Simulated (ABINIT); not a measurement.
Runs of ABINIT 10.8.3 (patched build) on AgI (Iodargyrite). Symmetry: P6_3mc, No. 186, hexagonal system. Conventional cell: a = 4.590 Å, b = 4.590 Å, c = 7.520 Å, α = 90.00°, β = 90.00°, γ = 120.00°. Around I (site symmetry 3m) lie 4 Ag at 2.78 to 2.82 Å. Ag (site symmetry 3m) is surrounded by 4 I at 2.78 to 2.82 Å. 

| task | level | potentials or basis | cutoff (eV) | fine-grid cutoff | gap on the mesh (eV) | pressure (GPa) | largest force (eV/Å) |
| --- | --- | --- | --- | --- | --- | --- | --- |
| band structure | r2SCAN | JTH PAW PBE v2.0 | 544 | 1088.46 eV | 1.82 | (b) | 0.09 |
| band structure | PBEsol | PseudoDojo NC SR PBEsol v0.4.1 standard | 1116 | - | (c) | -0.6 | 0.08 |
| band structure | PBE | JTH PAW PBE v2.0 | 463 | 925.187 eV | (a) | 2.1 | 0.09 |
| band structure | LDA | JTH PAW LDA v2.0 | 463 | 925.187 eV | 1.10 | -2.2 | 0.08 |

Alike in all rows: no spin polarisation; cell as given; k mesh 7 × 7 × 4; smearing fermi-dirac 0.05 eV.

Problem. Fill in the values left out.

Solution. (a) 1.38; (b) 1.2; (c) 1.24.

Caveats: spin-orbit coupling is left out, which moves the levels of the heavy elements; the PAW data sets were made with another functional, which shifts forces and pressure a little (some runs).

A k mesh can miss the band edges, and the runs leave out spin-orbit coupling on Ag, I.

The runs don't all hold the same shells in valence.

Wall times with 4 atoms in the input: LDA band structure, 42 s; PBE band structure, 44 s; r2SCAN band structure, 2.5 min; PBEsol band structure, 5 min. They ran on 4 MPI ranks of Arm Neoverse V1. Launch command: `mpirun --bind-to none -np 4 abinit run.abi > log 2>&1`. The times give a sense of scale, and aren't a controlled comparison. The hosts were shared with other jobs, which can slow a run.
